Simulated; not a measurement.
## BeSe: relaxation of cell and atoms with PBEsol

The system is BeSe.

```
CELL_PARAMETERS angstrom
0.00000 2.53500 2.53500
2.53500 0.00000 2.53500
2.53500 2.53500 0.00000
ATOMIC_POSITIONS crystal
Se 0.75000 0.75000 0.75000
Be 0.00000 0.00000 0.00000
```

```json
{
  "Program": "unnamed code",
  "Task": "relaxation of cell and atoms",
  "Functional": "PBEsol",
  "Potentials or basis": "all-electron LAPW, scalar-relativistic",
  "Basis error allowed": "0.001 eV/atom",
  "k mesh": "9 × 9 × 9",
  "Occupations": "fermi-dirac, width 0.05 eV",
  "Spin": "no spin polarisation",
  "Target pressure": "10 GPa"
}
```

| Quantity | Value |
| --- | --- |
| Relaxed volume | 15.20 Å³/atom |
| Relaxed cell | a = 3.503 Å, b = 3.503 Å, c = 3.503 Å, α = 60.00°, β = 60.00°, γ = 60.00° |
| Space group after relaxing (to 0.05 Å) | F-43m (No. 216) |
| Energy change on relaxing (the enthalpy is what falls) | +42.7 meV/atom |
| Ionic steps | 4 |
| Pressure after relaxing | 10.0 GPa |
| Band gap on the k mesh | 2.31 eV |

The path:
| step | energy change (eV) | largest force (eV/Å) | volume (Å³) |
| --- | --- | --- | --- |
| 1 | 0.0000 | 0.0000 | 32.58 |
| 2 | 0.0765 | 0.0000 | 30.55 |
| 3 | 0.0854 | 0.0000 | 30.41 |
| 4 | 0.0854 | 0.0000 | 30.41 |

Final structure:
```
Se Be
1.0
     0.00000    2.47734    2.47734
     2.47734    0.00000    2.47734
     2.47734    2.47734    0.00000
Se Be
1 1
Direct
  0.75000 0.75000 0.75000
  0.00000 0.00000 0.00000
```

It took 34 s on 1 thread of Arm Neoverse N1 (shared host), peak memory 0.26 GiB.

Caveat: an odd mesh through Γ misses points on the zone boundary, where band edges often lie. As with any semilocal functional, this PBEsol gap is likely too small.
